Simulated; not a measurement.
Crystal: NaTiO2.

```xyz
4
Lattice="1.5066 0.8698 5.3990 -1.5066 0.8698 5.3990 0.0000 -1.7397 5.3990" Properties=species:S:1:pos:R:3 pbc="T T T"
Ti    0.0000    0.0000    8.0986
Na    0.0000    0.0000    0.0000
O     0.0000    0.0000    3.8257
O     0.0000    0.0000   12.3714
```

The cell comes from a database or a generator and needn't be the stable form of this composition.

Base run:

| Property | Result |
| --- | --- |
| Program | unnamed code |
| Functional | r2SCAN |
| Potentials or basis | all-electron LAPW, scalar-relativistic |
| Cutoff | 339 eV |
| Density cutoff | 1356 eV |
| Basis error allowed | 0.002 eV/atom |
| k mesh | 10 × 10 × 10 |
| Occupations | fermi-dirac, width 0.05 eV |
| Spin | no spin polarisation |

Its results: pressure -2.4 GPa; largest force 0.051 eV/Å.

Task: The run is repeated on the same cell with these changes: functional from r2SCAN to LDA. What comes out?

Result: Pressure -9.6 GPa; largest force 0.199 eV/Å.

Caveats: an odd number of electrons without spin polarisation forces a metal; a magnetic or distorted state may lie lower.

Not every run made on this cell is shown here.

Wall times with 4 atoms in the input: LDA band structure, 24 s; r2SCAN band structure, 26 s. They ran on 2 threads of Arm Neoverse V2. This isn't a like-for-like benchmark. The hosts were shared with other jobs. The program was a development build.
